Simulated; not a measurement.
All numbers below come from an electronic-structure code, DFT PBE, scalar-relativistic, plane waves, PAW. Cutoff 420 eV, Γ-centred meshes of about 0.25 Å⁻¹ or finer for metals and 0.3 Å⁻¹ for insulators (2π included), Gaussian smearing. No spin polarisation. Cell and atoms relax within the symmetry of the start, first on a coarse mesh.

One candidate of a structure search for YbSi2Os2 was built on the sites of a database cell of MgAl2C2 (P-3m1), with a guessed size:

```cif
data_structure
_symmetry_space_group_name_H-M 'P-3m1'
_symmetry_Int_Tables_number 164
_cell_length_a 3.5672
_cell_length_b 3.5672
_cell_length_c 6.1447
_cell_angle_alpha 90.000
_cell_angle_beta 90.000
_cell_angle_gamma 120.000
_cell_volume 67.72
loop_
_atom_site_label
_atom_site_type_symbol
_atom_site_symmetry_multiplicity
_atom_site_Wyckoff_symbol
_atom_site_fract_x
_atom_site_fract_y
_atom_site_fract_z
_atom_site_occupancy
Yb1 Yb 1 a 0.00000 0.00000 0.00000 1
Si1 Si 2 d 0.33333 0.66667 0.37730 1
Os1 Os 2 d 0.33333 0.66667 0.73460 1
```

Question: What does it relax into?

Answer: It goes from P-3m1 at 13.5 Å³/atom to P-3m1 at 18.5 Å³/atom. Conventional cell: a = 3.993 Å, c = 6.684 Å. Around Yb lie 6 Si at 2.98 Å and 6 Os at 3.30 Å; Si has 4 Os at 2.35–2.43 Å and 3 Yb at 2.98 Å; around Os lie 4 Si at 2.35–2.43 Å, 3 Os at 3.03 Å and 3 Yb at 3.30 Å.

```
CELL_PARAMETERS angstrom
3.99321 0.00000 0.00000
-1.99660 3.45822 0.00000
0.00000 0.00000 6.68401
ATOMIC_POSITIONS crystal
Yb 0.00000 0.00000 0.00000
Si 0.33333 0.66667 0.28358
Si 0.66667 0.33333 0.71642
Os 0.33333 0.66667 0.64654
Os 0.66667 0.33333 0.35346
```

Question: Compare it with the best structure found for YbSi2Os2 at this level.

Answer: It lies 0.33 eV/atom above the lowest cell, into which a cell as deposited in COD also relaxes. Space group I4/mmm (No. 139), tetragonal, a = 4.156 Å, c = 9.770 Å. Yb has 8 Si at 3.19 Å, 8 Os at 3.21 Å and 2 Si at 3.64 Å; around Si lie 4 Os at 2.40 Å, 1 Si at 2.49 Å, 4 Yb at 3.19 Å and 1 Yb at 3.64 Å; around Os lie 4 Si at 2.40 Å, 4 Os at 2.94 Å and 4 Yb at 3.21 Å. Counting Si atoms around Os and Yb (those within 1.25 times the shortest such distance or 1.15 times the sum of covalent radii, 1.27 where that leaves under three; a plus sign parts nearer from farther groups), the guess's end has Yb 6, Os 4 and the lowest cell has Yb 8+2, Os 4. The lowest cell holds Si–Si pairs (shortest 2.49 Å); in the guess's end the shortest Si–Si distance is 3.70 Å. The lowest cell has 16.9 Å³/atom and no gap on its mesh; the guess's end has none either.

These runs have no spin–orbit coupling, which can matter for Os. The 4f shell of Yb is treated without a Hubbard U. Trial moments fell under 0.15 μB along the way in P-3m1; another start might hold them. The guess's end is held by its symmetry and can be a saddle point. Forms with larger cells weren't tried and may lie lower. Some types were kept out of the candidates beforehand, so the set may lack a known form.

Wall time of the runs with 5 atoms in the input, where recorded: PBE single point, 14 s; PBE cell relaxation (5 runs), 23 to 42 s each. They ran on one thread of Intel Xeon 6975P-C (Granite Rapids). Launch command: `dft run input.yaml --threads 1 --pin off --max-ram 2560MiB --backend cpu --events-out ev --progress --plain --runs-dir out`. Each time covers all that its run computed. The hosts were shared, and the program was a development build.
